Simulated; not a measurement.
Se (R-3) from a database structure at its r2SCAN+rVV10 geometry, run at 3 levels of theory. (Simulation; spin polarisation is off.)

The LDA input:
```yaml
crystal:
  lattice:
    - [5.6247499422, 3.2474508932, 1.4885349391]
    - [-5.6247499422, 3.2474508932, 1.4885349391]
    - [0.0, -6.4949017865, 1.4885349391]
  atoms:
    - { symbol: Se, position: [0.8392979907, 0.7150361889, 0.0841377999] }
    - { symbol: Se, position: [0.7150361889, 0.0841377999, 0.8392979907] }
    - { symbol: Se, position: [0.0841377999, 0.8392979907, 0.7150361889] }
    - { symbol: Se, position: [0.1607020093, 0.2849638111, 0.9158622001] }
    - { symbol: Se, position: [0.2849638111, 0.9158622001, 0.1607020093] }
    - { symbol: Se, position: [0.9158622001, 0.1607020093, 0.2849638111] }
kpoints:
  mp_grid: { grid: [6, 6, 6] }
  band_path:
    path:
      - [0.0, 0.0, 0.0]
      - [0.5, 0.0, 0.0]
      - [0.5, -0.5, 0.5]
      - [0.2016838839, -0.7983161161, 0.2016838839]
      - [0.5, -0.5, 0.0]
      - [0.151042, 0.21875, -0.231771]
      - [0.1666666667, 0.1666666667, -0.1666666667]
    npoints: 1
hamiltonian:
  xc: lda
scf:
  occupations: { method: fixed }
  n_extra_bands: 5
output:
  forces: true
  stress: true
  eigenvalues: true
```

Main results, then, where recorded, the levels near the gap in eV from the Fermi energy (columns number the bands from 0), one row a point of the path (Γ, L, T, P₀, F, (0.151, 0.219, -0.232), (1/6, 1/6, -1/6)):
```
Crystal: 6 atoms, lattice volume = 163.138 Å³
Symmetry: 6 space group operations
Space group: R-3 (ITA 148)
```
```
Basis set: ecut = 420 eV, 3197 PW (Γ)
Bands: 53, of which v1, the nominal top of the filled ones, is band 48 counted from 1 (47 counted from 0)
k-points: 40 of 216
Free energy (F): -32299.046967 eV
Fermi energy:    6.327584 eV
--- Forces (eV/Å), atoms counted from 1 ---
  atom   1  Se      0.08526    -0.14198    -0.01890
  atom   2  Se    -0.16559    -0.00285    -0.01890
  atom   3  Se      0.08033      0.14483    -0.01890
  atom   4  Se    -0.08526      0.14198      0.01890
  atom   5  Se      0.16559      0.00285      0.01890
  atom   6  Se    -0.08033    -0.14483      0.01890
--- Stress (GPa, compression-positive) ---
       -2.027830       0.000000       0.000000
        0.000000      -2.027830       0.000000
        0.000000       0.000000      -1.237343
  P = ⅓ Tr σ = -1.7643 GPa (-17.643 kbar)
```
```tsv
band_43	band_44	band_45	band_46	band_47	band_48	band_49	band_50
-1.238	-0.745	-0.745	-0.592	-0.592	1.753	1.753	2.451
-1.424	-1.320	-0.846	-0.283	-0.216	1.643	1.794	2.578
-1.404	-1.404	-1.357	-1.357	0.000	1.441	1.441	1.757
-1.236	-1.236	-0.691	-0.691	-0.532	1.409	2.233	2.233
-1.446	-1.409	-1.170	-0.848	-0.257	1.381	1.618	2.192
-1.213	-0.974	-0.762	-0.736	-0.215	1.030	1.727	2.061
-1.165	-0.825	-0.786	-0.646	-0.196	1.109	1.724	2.191
```

LDA gives an indirect gap of 1.03 eV, from T to k = (0.151, 0.219, -0.232); the least direct gap is 1.25 eV at k = (0.151, 0.219, -0.232).

HSE06. Against the first input these blocks differ (the band path and keys that only write files left aside):
```yaml
kpoints:
  mp_grid: { grid: [4, 4, 4] }
hamiltonian:
  xc: hse06
```

```
Basis set: ecut = 420 eV, 3197 PW (Γ)
Bands: 53, of which v1, the nominal top of the filled ones, is band 48 counted from 1 (47 counted from 0)
k-points: 14 of 64
Exchange kernel: α = 0.2500, screened, ω = 0.2079 Å⁻¹, Wigner–Seitz truncation, v(0) = 1045.2608 eV·Å³, q-mesh 4×4×4
hybrid outer 1: dexx = +3.704e-2 eV, tail = 7.01e-4 eV
hybrid outer 2: dexx = +1.082e-5 eV, tail = 2.50e-7 eV, Δε = 3.79e-3 eV, ΔF = 9.12e-3 eV/Å
hybrid outer 3: dexx = +2.040e-9 eV, tail = 1.88e-9 eV, Δε = 5.80e-5 eV, ΔF = 3.42e-4 eV/Å
Free energy (F): -32822.693993 eV
Fermi energy:    5.992623 eV
--- Forces (eV/Å), atoms counted from 1 ---
  atom   1  Se    -0.08019      0.19328      0.19780
  atom   2  Se      0.20748    -0.02719      0.19780
  atom   3  Se    -0.12729    -0.16609      0.19780
  atom   4  Se      0.08019    -0.19328    -0.19780
  atom   5  Se    -0.20748      0.02719    -0.19780
  atom   6  Se      0.12729      0.16609    -0.19780
--- Stress (GPa, compression-positive) ---
       -0.131912       0.000000       0.000000
        0.000000      -0.131912       0.000000
        0.000000       0.000000       0.871833
  P = ⅓ Tr σ = 0.2027 GPa (2.027 kbar)
```
```tsv
band_43	band_44	band_45	band_46	band_47	band_48	band_49	band_50
-1.254	-0.683	-0.683	-0.648	-0.648	2.708	2.708	3.608
-1.483	-1.414	-0.771	-0.235	-0.218	2.632	2.810	3.662
-1.445	-1.445	-1.399	-1.399	0.000	2.394	2.394	2.758
-1.210	-1.210	-0.744	-0.744	-0.465	2.396	3.281	3.281
-1.507	-1.471	-1.273	-0.943	-0.227	2.393	2.653	3.212
-1.255	-1.048	-0.789	-0.760	-0.225	2.030	2.755	3.119
-1.200	-0.873	-0.802	-0.656	-0.215	2.108	2.746	3.252
```

The HSE06 gap is indirect, 2.03 eV (T to k = (0.151, 0.219, -0.232)), below the direct gap of 2.25 eV at k = (0.151, 0.219, -0.232). With the atoms held, the mean pressure is +0.2 GPa (compression positive). The stress of a hybrid is loosely converged here.

DDH-PBE0. Against the first input these blocks differ (the band path and keys that only write files left aside):
```yaml
crystal:
  # lattice and atoms as above
  host: atoms
kpoints:
  mp_grid: { grid: [4, 4, 4] }
hamiltonian:
  xc:
    exchange: pbe
    correlation: pbe
    exx: { coeff: inverse_dielectric }
```

```
ε∞ on k-mesh 4×4×4 of a primitive cell: xx 14.0127, yy 14.0127, zz 6.3226; 3/Tr ε∞, of that cell with its empty space = 0.08734126852716766
Basis set: ecut = 420 eV, 3197 PW (Γ)
Bands: 53, of which v1, the nominal top of the filled ones, is band 48 counted from 1 (47 counted from 0)
k-points: 14 of 64
hybrid outer 1: dexx = +2.933e-3 eV, tail = 1.73e-5 eV
hybrid outer 2: dexx = +5.585e-8 eV, tail = 7.47e-9 eV, Δε = 5.67e-4 eV, ΔF = 1.74e-3 eV/Å
Free energy (F): -32816.961812 eV
Fermi energy:    6.266988 eV
--- Forces (eV/Å), atoms counted from 1 ---
  atom   1  Se      0.03483    -0.06789    -0.04617
  atom   2  Se    -0.07621      0.00378    -0.04617
  atom   3  Se      0.04138      0.06411    -0.04617
  atom   4  Se    -0.03483      0.06789      0.04617
  atom   5  Se      0.07621    -0.00378      0.04617
  atom   6  Se    -0.04138    -0.06411      0.04617
--- Stress (GPa, compression-positive) ---
        1.435829       0.000000       0.000000
        0.000000       1.435829       0.000000
        0.000000       0.000000       1.683427
  P = ⅓ Tr σ = 1.5184 GPa (15.184 kbar)
```
```tsv
band_43	band_44	band_45	band_46	band_47	band_48	band_49	band_50
-1.220	-0.694	-0.694	-0.604	-0.604	2.373	2.373	3.169
-1.430	-1.346	-0.790	-0.241	-0.214	2.284	2.451	3.256
-1.403	-1.403	-1.357	-1.357	0.000	2.071	2.071	2.407
-1.205	-1.205	-0.700	-0.700	-0.482	2.057	2.892	2.892
-1.448	-1.420	-1.200	-0.875	-0.232	2.039	2.284	2.865
-1.212	-0.990	-0.758	-0.731	-0.205	1.682	2.381	2.735
-1.161	-0.828	-0.779	-0.634	-0.191	1.759	2.375	2.865
```

The DDH-PBE0 gap is indirect, 1.68 eV (T to k = (0.151, 0.219, -0.232)), below the direct gap of 1.89 eV at k = (0.151, 0.219, -0.232). The mean pressure at these positions is +1.5 GPa, compression counted positive. The stress of a hybrid is loosely converged here.

The hybrids run on coarser meshes, which limits their stresses and small splittings of levels.

Totals of different functionals can't be compared.

Spin-orbit coupling is left out.

Time and hardware: 7 timed runs behind this (inputs of 6 atoms; 1 unconverged or failed) lasted 6.7 s to 4.3 min of wall time each (median 2.4 min), on 4 threads of Arm Neoverse V1. For example: LDA single point, 6.7 s; PBE band structure, 10 s; r2SCAN+rVV10 relaxation, 2.4 min; HSE06 single point, 3.2 min. Launch command: `dft run input.yaml --threads 4 --pin off --max-ram 5529MiB --backend cpu --events-out ev --progress --plain --runs-dir out`. The times give a sense of scale, and aren't a controlled comparison. The machines were shared, so the times are rough. The program was a development build.
